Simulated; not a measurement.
# YZn: 15 steps of 3.0 fs from 300 K

Theory: DFT, PBE, all-electron LAPW, scalar-relativistic.

Command: `dft run input.yaml --threads 2 --pin off --max-ram 4096MiB --backend cpu --events-out ev --progress --plain --runs-dir out` The run took 12 min on 2 threads of AMD EPYC 7R43 64-Core Processor (Zen 3), with other jobs on the host, peak memory 0.69 GiB.

```yaml
crystal:
  lattice:
    - [0.0, 5.925974, 5.925974]
    - [2.962987, 0.0, 2.962987]
    - [2.962987, 2.962987, 0.0]
  atoms:
    - { symbol: "Y", position: [0.0, 0.0, 0.0] }
    - { symbol: "Y", position: [0.5, 0.0, 0.0] }
    - { symbol: Zn, position: [0.25, 0.5, 0.5] }
    - { symbol: Zn, position: [0.75, 0.5, 0.5] }
kpoints:
  mp_grid: { grid: [3, 6, 6] }
scf:
  occupations: { method: fermi_dirac, width: 0.08 }
hamiltonian:
  xc: pbe
  pseudopotentials: { kind: all_electron, lapw: { basis_error: 0.001 } }
output:
  forces: true
  stress: true
md:
  timestep: 3.0
  n_steps: 15
  ensemble: nve
  temperature: 300
  initial_velocities: maxwell_boltzmann
  seed: 713997
```

Structure from Materials Project entry mp-179 (possibly hypothetical).

Each frame lists Cartesian positions (Å) and forces (eV/Å). Free energies count from the first step, -281985.0792 eV.

Step 0 (t = 0.0 fs): E = 0.0 meV, T = 300 K, conserved energy 0.0 meV

```
Y     0.0000    0.0000    0.0000     0.000   0.000   0.000
Y     0.0000    2.9630    2.9630     0.000   0.000   0.000
Zn    2.9630    2.9630    2.9630     0.000   0.000   0.000
Zn    2.9630    5.9260    5.9260     0.000   0.000   0.000
```

Step 1 (t = 3.0 fs): E = +0.6 meV, T = 298 K, conserved energy 0.0 meV

```
Y    -0.0019    0.0099   -0.0002     0.004  -0.056   0.004
Y     0.0045    2.9628    2.9627    -0.022  -0.013   0.000
Zn    2.9615    2.9590    2.9593     0.008   0.028   0.009
Zn    2.9609    5.9166    5.9303     0.010   0.041  -0.013
```

Step 2 (t = 6.0 fs): E = +2.5 meV, T = 294 K, conserved energy 0.0 meV

```
Y    -0.0039    0.0198   -0.0004     0.009  -0.110   0.007
Y     0.0090    2.9627    2.9624    -0.045  -0.027   0.000
Zn    2.9601    2.9551    2.9556     0.017   0.057   0.018
Zn    2.9589    5.9073    5.9346     0.019   0.079  -0.025
```

Step 3 (t = 9.0 fs): E = +5.6 meV, T = 286 K, conserved energy 0.0 meV

```
Y    -0.0058    0.0296   -0.0005     0.014  -0.162   0.011
Y     0.0134    2.9625    2.9622    -0.067  -0.041   0.000
Zn    2.9587    2.9512    2.9520     0.025   0.087   0.027
Zn    2.9569    5.8982    5.9389     0.028   0.116  -0.038
```

Step 4 (t = 12.0 fs): E = +9.8 meV, T = 275 K, conserved energy 0.0 meV

```
Y    -0.0077    0.0392   -0.0007     0.019  -0.213   0.015
Y     0.0178    2.9623    2.9619    -0.089  -0.055   0.000
Zn    2.9573    2.9474    2.9483     0.034   0.117   0.036
Zn    2.9549    5.8891    5.9431     0.036   0.151  -0.051
```

Step 5 (t = 15.0 fs): E = +14.9 meV, T = 262 K, conserved energy 0.0 meV

```
Y    -0.0096    0.0487   -0.0008     0.024  -0.262   0.018
Y     0.0221    2.9620    2.9616    -0.110  -0.069   0.001
Zn    2.9560    2.9438    2.9448     0.043   0.148   0.044
Zn    2.9530    5.8803    5.9472     0.043   0.184  -0.063
```

Step 6 (t = 18.0 fs): E = +20.9 meV, T = 246 K, conserved energy 0.0 meV

```
Y    -0.0115    0.0578   -0.0010     0.030  -0.310   0.022
Y     0.0263    2.9616    2.9613    -0.132  -0.083   0.002
Zn    2.9547    2.9404    2.9413     0.052   0.178   0.052
Zn    2.9511    5.8717    5.9513     0.050   0.215  -0.075
```

Step 7 (t = 21.0 fs):

```
Y    -0.0133    0.0667   -0.0011
Y     0.0303    2.9612    2.9610
Zn    2.9535    2.9373    2.9378
Zn    2.9493    5.8634    5.9553
```

Step 8 (t = 24.0 fs): E = +35.1 meV, T = 210 K, conserved energy +0.1 meV

```
Y    -0.0151    0.0752   -0.0012     0.042  -0.398   0.028
Y     0.0342    2.9607    2.9608    -0.172  -0.111   0.003
Zn    2.9524    2.9344    2.9345     0.068   0.238   0.067
Zn    2.9476    5.8555    5.9591     0.062   0.270  -0.098
```

Step 9 (t = 27.0 fs): E = +42.8 meV, T = 190 K, conserved energy +0.1 meV

```
Y    -0.0169    0.0833   -0.0012     0.048  -0.438   0.031
Y     0.0380    2.9600    2.9605    -0.191  -0.123   0.004
Zn    2.9514    2.9318    2.9312     0.076   0.266   0.074
Zn    2.9459    5.8478    5.9628     0.067   0.295  -0.109
```

Step 10 (t = 30.0 fs): E = +50.7 meV, T = 170 K, conserved energy +0.1 meV

```
Y    -0.0186    0.0910   -0.0013     0.054  -0.476   0.034
Y     0.0415    2.9593    2.9602    -0.209  -0.135   0.005
Zn    2.9505    2.9296    2.9280     0.084   0.293   0.081
Zn    2.9443    5.8406    5.9664     0.071   0.318  -0.120
```

Step 11 (t = 33.0 fs): E = +58.6 meV, T = 150 K, conserved energy +0.1 meV

```
Y    -0.0202    0.0982   -0.0013     0.060  -0.511   0.036
Y     0.0448    2.9584    2.9600    -0.225  -0.145   0.006
Zn    2.9496    2.9278    2.9249     0.091   0.318   0.087
Zn    2.9429    5.8338    5.9698     0.075   0.339  -0.130
```

Step 12 (t = 36.0 fs): E = +66.3 meV, T = 130 K, conserved energy +0.1 meV

```
Y    -0.0218    0.1050   -0.0012     0.066  -0.543   0.038
Y     0.0480    2.9574    2.9597    -0.241  -0.154   0.007
Zn    2.9489    2.9264    2.9220     0.097   0.340   0.093
Zn    2.9415    5.8275    5.9731     0.078   0.357  -0.139
```

Step 13 (t = 39.0 fs): E = +73.8 meV, T = 110 K, conserved energy +0.1 meV

```
Y    -0.0234    0.1112   -0.0011     0.072  -0.572   0.040
Y     0.0509    2.9562    2.9595    -0.255  -0.162   0.009
Zn    2.9484    2.9254    2.9192     0.103   0.360   0.099
Zn    2.9402    5.8216    5.9761     0.080   0.374  -0.147
```

Step 14 (t = 42.0 fs): E = +80.7 meV, T = 92 K, conserved energy +0.1 meV

```
Y    -0.0248    0.1168   -0.0010     0.078  -0.597   0.041
Y     0.0535    2.9549    2.9592    -0.268  -0.167   0.010
Zn    2.9479    2.9249    2.9165     0.108   0.376   0.104
Zn    2.9391    5.8162    5.9790     0.083   0.388  -0.155
```

Step 15 (t = 45.0 fs): E = +87.0 meV, T = 76 K, conserved energy +0.1 meV

```
Y    -0.0262    0.1219   -0.0009     0.084  -0.619   0.042
Y     0.0559    2.9534    2.9590    -0.280  -0.170   0.011
Zn    2.9476    2.9250    2.9139     0.111   0.389   0.110
Zn    2.9380    5.8114    5.9816     0.084   0.400  -0.162
```

Problem. Give the energy and forces of step 7.

Solution. E = +27.8 meV, T = 229 K, conserved energy 0.0 meV
```
Y    -0.0133    0.0667   -0.0011     0.036  -0.355   0.025
Y     0.0303    2.9612    2.9610    -0.152  -0.097   0.002
Zn    2.9535    2.9373    2.9378     0.060   0.209   0.060
Zn    2.9493    5.8634    5.9553     0.056   0.243  -0.087
```

Problem. What is the mean temperature over the last 8 frames?

Solution. 141 K; so short a run of so small a cell isn't equilibrated.
